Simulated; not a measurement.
# BiTeBr: a line through a two-coordinate scan

One table from this session's results is given with a row withheld; the runs are named, their logs left out.

Program: an electronic-structure code. Level of theory: DFT PBE, scalar-relativistic, plane waves, PAW. These are calculated values, not measurements.

1 further run of the same task is left out (set aside as unsound or not needed).

## The starting structure

Symmetry: P3m1, No. 156, trigonal system. Conventional cell: a = 4.346 Å, b = 4.346 Å, c = 7.218 Å, α = 90.00°, β = 90.00°, γ = 120.00°. Around Bi (site symmetry 3m) lie 3 Te at 3.05 Å and 3 Br at 3.12 Å. Around Te (site symmetry 3m) lie 3 Bi at 3.05 Å. Br (site symmetry 3m) has 3 Bi at 3.12 Å as nearest neighbours.

Structure file:

```
Bi Te Br
1.0
     4.34629    0.00000    0.00000
    -2.17315    3.76400    0.00000
     0.00000    0.00000    7.21784
Bi Te Br
1 1 1
Direct
  0.00000 0.00000 0.00503
  0.33333 0.66667 0.24635
  0.66667 0.33333 0.74862
```

It goes back to an entry of the Materials Project.

It is the result of an earlier relaxation at this level (volume 39.36 Å³/atom; gap on the mesh: 1.37 eV).

## The scan

Atoms count from 1 in the order of the input.

The energy is mapped over a free internal coordinate and the cell.

- shift of Te2 along [0 0 1], its symmetry partners moved as symmetry demands (measured in the relaxed cell): 5 values from −0.367 to 0.367 Å
- volume per atom at fixed shape: 5 values from 36.21 to 42.51 Å³

Nothing else is relaxed (all other coordinates fixed). Energies count from the relaxed crystal. Points are written as (first, second).

Set-up of the first run:

Input file input.yaml:

```yaml
crystal:
  lattice:
    - [4.2271496311, 0.0, 0.0]
    - [-2.1135748156, 3.6608189661, 0.0]
    - [0.0, 0.0, 7.0199803949]
  atoms:
    - { symbol: Bi, position: [0.0, 0.0, 0.0050287113] }
    - { symbol: Te, position: [0.3333333333, 0.6666666667, 0.271776995] }
    - { symbol: Br, position: [0.6666666667, 0.3333333333, 0.7486174209] }
basis:
  ecutwfc: 420
kpoints:
  mp_grid: { grid: [9, 9, 4] }
hamiltonian:
  xc: pbe
  pseudopotentials: { kind: paw }
scf:
  occupations: { method: gaussian, width: 0.05 }
output:
  forces: true
  stress: true
  eigenvalues: true
```

Started as:

```
$ dft run input.yaml --threads 1 --pin off --max-ram 2048MiB --backend cpu --events-out ev --progress --plain --runs-dir out
```

Steps of the session up to this table: Point (0.183 Å, 36.21 Å³); The run at (0.183 Å, 37.79 Å³); Point (0.183 Å, 39.36 Å³); The run at (0.183 Å, 40.93 Å³); Grid point (0.183 Å, 42.51 Å³).

One table of the session follows, with a row left open; its other results are not shown here.

It belongs to the step «The line in numbers». 

```
volume per atom at fixed shape (Å³)  energy (meV/atom)  slope (meV/atom per Å³)  pressure (GPa)  band gap on the k-mesh (eV)  largest force on an atom (eV/Å)
                              36.21                 26                     −7.4            1.18                         1.60                             0.90
                              37.79                 23                      3.1           −0.50                         1.53                             0.97
                              39.36                 35                     11.4           −1.83                         1.48                             1.10
                              40.93                  ?                        ?               ?                            ?                                ?
                              42.51                 90                     23.1           −3.70                         1.37                             1.50
```

**Question.** Estimate the row for volume per atom at fixed shape (Å³) = 40.93.

Worked estimate for «energy (meV/atom)». A straight line through the neighbours (39.36, 35) and (42.51, 90) gives 35 + (90 − 35) × (40.93 − 39.36) / (42.51 − 39.36) = 62; a parabola fitted to 3 rows on both sides gives 57.

**Answer.** energy (meV/atom): 58; slope (meV/atom per Å³): 18.0; pressure (GPa): −2.88; band gap on the k-mesh (eV): 1.42; largest force on an atom (eV/Å): 1.32. In «energy (meV/atom)» the line misses by +4 and the parabola by -1.

Energies count from the relaxed crystal. Slopes come from the forces (and the stress, where the cell changes), not from differences of energies.

What this shows: The lowest point of the line is at 37.79 Å³, 23 meV/atom from the zero. V·d²E/dV² there is about 38 GPa, a bulk modulus under this line's constraint. The highest point computed, at 42.51 Å³, lies 68 meV/atom above the lowest.

Run times: 7 timed runs behind this (inputs of 3 atoms) took 18 s to 9.3 min of wall time each (median 22 s), on one thread of Arm Neoverse N1. Among them: PBE single point (5 runs), 18 to 26 s each; PBE cell relaxation, 2.6 min. This isn't a like-for-like benchmark. The hosts were shared with other jobs. The program was a development build.
